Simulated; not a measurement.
TiCdO$_{3}$: settings compared

The input file (plane waves):

```yaml
crystal:
  lattice:
    - [3.794842, 0.0, 0.0]
    - [0.0, 3.794842, 0.0]
    - [0.0, 0.0, 3.794842]
  atoms:
    - { symbol: Cd, position: [0.0, 0.0, 0.0] }
    - { symbol: Ti, position: [0.5, 0.5, 0.5] }
    - { symbol: O, position: [0.0, 0.0, 0.5] }
    - { symbol: O, position: [0.5, 0.0, 0.0] }
    - { symbol: O, position: [0.0, 0.5, 0.0] }
  symmetry: { tolerance: 0.0003 }
kpoints:
  mp_grid: { grid: [5, 5, 5], shift: [0, 0, 0] }
magnetization:
  spin_polarized: false
scf:
  occupations: { method: fermi_dirac }
hamiltonian:
  pseudopotentials: { kind: paw }
  xc: pbe
basis:
  ecutwfc: 420
output:
  forces: true
  stress: true
  eigenvalues: true
```

The command:

```bash
dft run input.yaml --threads 1 --pin off --max-ram 2560MiB --backend cpu --events-out ev --progress --plain --runs-dir out
```

Origin of the cell: a database entry, scaled a little.

The smearing width isn't typed, so it takes its default of 0.1 eV.

Output of this run (shortened):

```
Pseudopotentials: kind: paw
Pseudopotential: Cd, paw, valence charge 20, recommended cutoff 420 eV (normal), Cd.paw
Pseudopotential: Ti, paw, valence charge 12, recommended cutoff 420 eV (normal), Ti.paw
Pseudopotential: O, paw, valence charge 6, recommended cutoff 420 eV (normal), O.paw
Functional definition: PBE
  exchange = pbe_x(kappa = kappa, mu = beta*pi^2/3)
  correlation = pbe_c(beta = beta)
Crystal: 5 atoms, lattice volume = 54.649 Å³
Basis set: ecut = 420 eV, 1045 PW (Γ), exchange–correlation on 54×54×54 points (8 copies of the dense FFT grid, shifted against one another)
Bands: 30, of which v1, the nominal top of the filled ones, is band 25 counted from 1 (24 counted from 0)
Symmetry: 48 space group operations
Space group: Pm-3m (ITA 221), of the structure as read, at distance tolerance 1.1e-3 Å
[… 7 lines left out …]
Initial density: superposition of atomic densities (neutral atoms: chi_scale 0, normalization atom), corrected by the library's trained network
Functional: x = pbe(κ = 0.804, μ = 0.219515), c = pbe(β = 0.066725)
SCF iter   1: F=—  HF=-12449.071439 eV  Δρ=4.81e-2  dr2=2.15e0  defer=4
SCF iter   2: F=—  HF=-12448.903430 eV  Δρ=7.89e-3  dr2=6.30e-2  defer=7
SCF iter   3: F=—  HF=-12448.896376 eV  Δρ=3.34e-3  dr2=4.35e-3  defer=8
SCF iter   4: F=—  HF=-12448.895556 eV  Δρ=1.24e-3  dr2=2.04e-3  defer=8
SCF iter   5: F=—  HF=-12448.895497 eV  Δρ=1.06e-3  dr2=8.99e-4  defer=8
SCF iter   6: F=—  HF=-12448.895458 eV  Δρ=7.94e-5  dr2=5.54e-6  defer=8
SCF iter   7: F=—  HF=-12448.894927 eV  Δρ=7.46e-5  dr2=6.40e-6  defer=8
SCF iter   8: F=—  HF=-12448.894927 eV  Δρ=5.23e-5  dr2=2.98e-6  defer=8
SCF iter   9: F=—  HF=-12448.894927 eV  Δρ=1.38e-5  dr2=1.99e-7  defer=8
SCF iter  10: F=-12448.894927 eV  HF=-12448.894927 eV  Δρ=8.93e-7  dr2=7.43e-10
SCF 1 converged in 10 iterations: F = -12448.894927 eV  dr2 = 7.43e-10
SCF converged after 10 iterations
Free energy (F): -12448.894927 eV
Harris-Foulkes:  -12448.894927 eV  (|F-HF|=6.53e-10)
Internal energy: -12448.669543 eV  (E = F + TS)
E sigma→0 (E₀):  -12448.782235 eV
Entropy (-TS):   -0.225384 eV (-45.077 meV/atom)
Fermi energy:    13.634090 eV
--- Per-component energies (eV) ---
  E_band       = -500.228245
  E_kinetic    = 1307.823995
  E_local      = -4963.490610  (includes V_loc(G=0)·N_el)
  E_nonlocal   = 192.130401
  E_hartree    = 2202.651437
  E_xc         = -497.456310
  E_vxc        = -628.921679  (∫ρ·V_xc dr)
  E_paw        = -5603.022602  (= ΣΔE_a)
  E_vpaw       = -813.079864  (= ΣTr[D̂ρ^β])
  E_aug_tail   = 0.007458  (compensation charges beyond the density's cutoff)
  E_ewald      = -5087.313311
  E_smearing   = -0.225384  (= −TS)
  Σ components = -12448.894927   (vs F -12448.894927, Δ=0.00e0)
--- Forces (eV/Å), atoms counted from 1 ---
  atom   1  Cd    -0.000000     0.000000     0.000000
  atom   2  Ti     0.000000    -0.000000    -0.000000
  atom   3  O      0.000000     0.000000    -0.000000
  atom   4  O      0.000000    -0.000000    -0.000000
  atom   5  O      0.000000     0.000000    -0.000000
  max |Σ_I F_I| component: 0.0 eV/Å
--- Stress (GPa, compression-positive) ---
       41.596972      -0.000000       0.000000
        0.000000      41.596972       0.000000
        0.000000       0.000000      41.596972
  P = ⅓ Tr σ = 41.5970 GPa (415.970 kbar)
```

The same input was run again with these changes:

1. `magnetization` { spin_polarized: false } → { spin_polarized: true } (starts: random); `scf.occupations.method` fermi_dirac → cold; `scf.occupations.width` default → 0.05; `scf.convergence.dr2_threshold` default → 1.0e-08; typed moments: Cd1 4, Ti2 1, O3 0.5, O4 -1, O5 2
2. `scf.lower_state_search` default → standard; `basis.ecutrho_ratio` default → 4
3. `kpoints.mp_grid.grid` [5, 5, 5] → [6, 6, 6]; `scf.mixing.algorithm` default → msr1; `scf.mixing.beta` default → 0.7
4. `hamiltonian.xc` pbe → pbesol

| run | end | SCF iterations | P (GPa) | max force component (eV/Å) | moment (μB) | ΔE(σ→0) (meV/atom) |
| --- | --- | --- | --- | --- | --- | --- |
| base | converged | 10 | 41.60 | 0.000 | – | 0 |
| 1 | converged | 20 | 41.91 | 0.000 | 1.20 | -52.10 |
| 2 | converged | 10 | 41.60 | 0.000 | – | 0.00 |
| 3 | converged | 9 | 41.06 | 0.000 | – | -12.19 |
| 4 | converged | 8 | 33.93 | 0.000 | – | – |

Energies are compared only where functional, datasets, charge and starting cell are the same.

Caveats of the base run: no moments, though an odd count or open d shells may carry them; the k mesh is coarse if the cell is a metal.

Run 1: one start, so the magnetic state may not be the lowest.

Time of the base run: 1.4 s on 1 thread of Intel(R) Xeon(R) 6975P-C (Granite Rapids), with other jobs on the host, peak memory 0.34 GiB, from the program's own first density.
